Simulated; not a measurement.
Crystal: NbC (Niobocarbide).

```xyz
2
Lattice="0.0000 2.2346 2.2346 2.2346 0.0000 2.2346 2.2346 2.2346 0.0000" Properties=species:S:1:pos:R:3 pbc="T T T"
Nb    0.0000    0.0000    0.0000
C     2.2346    2.2346    2.2346
```

```yaml
Program: an electronic-structure code
Task: relaxation of cell and atoms
Functional: revPBE
Potentials_or_basis: built-in PAW
Cutoff: "420 eV (not typed: the program's choice for these potentials)"
k_mesh: 10 × 10 × 10
Occupations: fermi-dirac, width 0.05 eV
Spin: no spin polarisation
```

At the start: volume 11.16 Å³/atom.

Problem. Where does the relaxation end?

Solution. It ends after 5 steps and the volume is 11.38 Å³/atom (+2.0 %); space group Fm-3m (No. 225, to 0.05 Å).

Step by step:
```
step  energy change (eV)  largest force (eV/Å)  volume (Å³)
   1              0.0000                0.0000        22.32
   2             -0.0053                0.0000        22.97
   3             -0.0074                0.0000        22.76
   4             -0.0074                0.0000        22.75
   5             -0.0080                0.0000        22.75
```

Final structure:
```yaml
crystal:
  lattice:
    - [0.00000, 2.24905, 2.24905]
    - [2.24905, 0.00000, 2.24905]
    - [2.24905, 2.24905, 0.00000]
  atoms:
    - { symbol: Nb, position: [0.00000, 0.00000, 0.00000] }
    - { symbol: C, position: [0.50000, 0.50000, 0.50000] }
```

Caveat: the plane-wave basis is chosen anew once the cell has moved, so the energies of steps on either side of that aren't comparable; the PAW data sets come from PBE, with cores solved anew for the run's functional, which leaves a small shift of forces and pressure.

Cost: the revPBE cell relaxation behind this (2 atoms in its input) took 1.1 s of wall time on 2 threads of AMD EPYC 9R45 (Zen 5), with a peak memory of 0.36 GiB. The command was `dft run input.yaml --threads 2 --pin off --max-ram 5632MiB --backend cpu --events-out ev --progress --plain --runs-dir out`. The host was shared, and the program was a development build.
